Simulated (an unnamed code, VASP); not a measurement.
# Two plane-wave programs on AlN

The input INCAR:

```
SYSTEM = AlN
PREC     = Accurate       ! precision mode
ENCUT    = 600            ! plane-wave cutoff, eV
EDIFF    = 1E-6           ! SCF threshold, eV
ISMEAR   = 0              ! smearing method
SIGMA    = 0.02           ! smearing width, eV
LREAL    = .False.        ! projectors in reciprocal space
LASPH    = .True.         ! aspherical terms in the spheres
NELM     = 100            ! most SCF steps
ALGO     = Normal         ! electronic algorithm
ISIF     = 3              ! what is computed and relaxed
LWAVE    = .False.        ! write WAVECAR
LCHARG   = .False.        ! write CHGCAR
IBRION   = 2              ! ionic algorithm
NSW      = 100            ! ionic steps
EDIFFG   = -0.005         ! ionic threshold
```

Contents of KPOINTS:

```
Automatic mesh
0
Gamma
  9 9 6
  0 0 0
```

Contents of POSCAR:

```
AlN
1.0
    3.1110021516      0.0000000000      0.0000000000
   -1.5555010758      2.6942068945      0.0000000000
    0.0000000000      0.0000000000      4.9780000000
Al N
2 2
Direct
    0.3333333333      0.6666666667      0.0000000000
    0.6666666667      0.3333333333      0.5000000000
    0.3333333333      0.6666666667      0.3850000000
    0.6666666667      0.3333333333      0.8850000000
```

Input for the unnamed code:

```yaml
crystal:
  lattice:
    - [3.1110021516, 0.0, 0.0]
    - [-1.5555010758, 2.6942068945, 0.0]
    - [0.0, 0.0, 4.978]
  atoms:
    - { symbol: Al, position: [0.3333333333, 0.6666666667, 0.0] }
    - { symbol: Al, position: [0.6666666667, 0.3333333333, 0.5] }
    - { symbol: "N", position: [0.3333333333, 0.6666666667, 0.385] }
    - { symbol: "N", position: [0.6666666667, 0.3333333333, 0.885] }
basis:
  ecutwfc: 420
kpoints:
  mp_grid: { grid: [9, 9, 6] }
hamiltonian:
  xc: lda
  pseudopotentials: { kind: paw, paw: { folder: soft_1 } }
scf:
  occupations: { method: gaussian, width: 0.02 }
output:
  forces: true
  stress: true
  eigenvalues: true
relax:
  adjacent_minimum: "off"
  f_tol: 0.005
  max_steps: 80
  cell: { stress_tol: 0.05 }
```

Alike in both runs: task relaxation of cell and atoms; functional LDA; k mesh 9 × 9 × 6; occupations gaussian, width 0.02 eV; no spin polarisation.

|  | VASP | unnamed code |
| --- | --- | --- |
| version | VASP 6.6.1 | unnamed code |
| potentials or method | VASP PAW LDA potentials, release 64 (Al, N) | scalar-relativistic, plane waves, PAW |
| plane-wave cutoff (eV) | 600 | 420 |
| valence electrons in the cell | 16 | 16 |

```tsv
	VASP	unnamed code	unnamed code less VASP
gap on the k mesh at the Fermi level, each at its own relaxed structure (eV)	4.40	4.42	+0.016
relaxed volume (Å³/atom)	10.24	10.21	-0.028
relaxed cell length with the largest relative difference (Å)	4.948	4.943	-0.0048
energy change over the relaxation (meV/atom)	-3	-4	-0.7
```

The unnamed code warned: «pseudo_functional_mismatch».

Caveats: an odd mesh through Γ misses points on the zone boundary, where band edges often lie. LDA usually gives volumes a few per cent too small.

How long it took:

- unnamed code: 15 s of wall time on 1 thread of an Arm Neoverse V2, started by `dft run input.yaml --threads 1 --pin off --max-ram 3072MiB --backend cpu --events-out ev --progress --plain --runs-dir out`.

Each time is that of a single run on a host shared with other jobs, which can slow it. The unnamed code's time covers its whole relaxation, of 7 steps. The unnamed code was a development build. These times show the scale of the cost.
